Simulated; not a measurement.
## Infrared modes and screening in SrZrO3 (I4/mcm)

Perturbation theory with PBEsol on the PBEsol cell, ground state and force constants on a 6×6×6 mesh. Spin-unpolarised throughout; all numbers are computed.

It is tetragonal, I4/mcm (No. 140); a = 5.736 Å, c = 8.324 Å in the conventional setting, 13.70 Å³ an atom. Sr has 8 O at 2.59–2.87 Å; Zr has 6 O at 2.08–2.09 Å; O has 2 Zr at 2.09 Å and 2 Sr at 2.59 Å; O has 2 Zr at 2.08 Å and 4 Sr at 2.87 Å.

```
Sr Zr O
1.0
    -2.86822    2.86822    4.16192
     2.86822   -2.86822    4.16192
     2.86822    2.86822   -4.16192
Sr Zr O
2 2 6
Direct
  0.75000 0.25000 0.50000
  0.25000 0.75000 0.50000
  0.00000 0.00000 0.00000
  0.50000 0.50000 0.00000
  0.18932 0.68932 0.87864
  0.68932 0.81068 0.50000
  0.31068 0.18932 0.50000
  0.81068 0.31068 0.12136
  0.25000 0.25000 0.00000
  0.75000 0.75000 0.00000
```

Optical modes without the longitudinal term (negative means imaginary):
```json
{"ω (cm⁻¹)": "-87", "degeneracy": "2", "IR intensity, summed over the level ((D/Å)²/amu)": "0.00"}
{"ω (cm⁻¹)": "89", "degeneracy": "2", "IR intensity, summed over the level ((D/Å)²/amu)": "42.35"}
{"ω (cm⁻¹)": "130", "degeneracy": "2", "IR intensity, summed over the level ((D/Å)²/amu)": "0.00"}
{"ω (cm⁻¹)": "136", "degeneracy": "1", "IR intensity, summed over the level ((D/Å)²/amu)": "0.00"}
{"ω (cm⁻¹)": "155", "degeneracy": "1", "IR intensity, summed over the level ((D/Å)²/amu)": "11.25"}
{"ω (cm⁻¹)": "191", "degeneracy": "2", "IR intensity, summed over the level ((D/Å)²/amu)": "33.77"}
{"ω (cm⁻¹)": "214", "degeneracy": "2", "IR intensity, summed over the level ((D/Å)²/amu)": "31.33"}
{"ω (cm⁻¹)": "220", "degeneracy": "1", "IR intensity, summed over the level ((D/Å)²/amu)": "56.47"}
{"ω (cm⁻¹)": "244", "degeneracy": "1", "IR intensity, summed over the level ((D/Å)²/amu)": "0.00"}
{"ω (cm⁻¹)": "270", "degeneracy": "1", "IR intensity, summed over the level ((D/Å)²/amu)": "0.00"}
{"ω (cm⁻¹)": "312", "degeneracy": "1", "IR intensity, summed over the level ((D/Å)²/amu)": "0.00"}
{"ω (cm⁻¹)": "319", "degeneracy": "2", "IR intensity, summed over the level ((D/Å)²/amu)": "19.94"}
{"ω (cm⁻¹)": "369", "degeneracy": "2", "IR intensity, summed over the level ((D/Å)²/amu)": "0.00"}
{"ω (cm⁻¹)": "401", "degeneracy": "1", "IR intensity, summed over the level ((D/Å)²/amu)": "0.00"}
{"ω (cm⁻¹)": "500", "degeneracy": "2", "IR intensity, summed over the level ((D/Å)²/amu)": "76.28"}
{"ω (cm⁻¹)": "535", "degeneracy": "1", "IR intensity, summed over the level ((D/Å)²/amu)": "42.97"}
{"ω (cm⁻¹)": "554", "degeneracy": "1", "IR intensity, summed over the level ((D/Å)²/amu)": "0.00"}
{"ω (cm⁻¹)": "562", "degeneracy": "1", "IR intensity, summed over the level ((D/Å)²/amu)": "0.00"}
{"ω (cm⁻¹)": "798", "degeneracy": "1", "IR intensity, summed over the level ((D/Å)²/amu)": "0.00"}
```

One optical level at Γ is imaginary (87i cm⁻¹, printed negative): the cell isn't a minimum and would distort. Of the real levels 8 are infrared active, the strongest at 500 cm⁻¹.

The clamped-ion dielectric constant comes out as 4.63 along x and y, 4.77 along z. Born charges, averaged over directions: Sr +2.51, Zr +5.93, O -2.82 to -2.80 e.

For comparison, on the r2SCAN cell the mean ε∞ is 4.25 with r2SCAN (ground state on 6×6×6; least gap 4.23 eV in its run on 6×6×6 and the special points).

Spin-orbit coupling is left out.

The PBEsol phonon run behind this took 2.6 min on 4 threads of Intel Xeon 6975P-C (Granite Rapids), with a peak memory of 3.2 GiB. The command was `dft run input.yaml --threads 4 --pin off --max-ram 6451MiB --backend cpu --events-out ev --progress --plain --runs-dir out`. The host was shared with other jobs. The program was a development build.
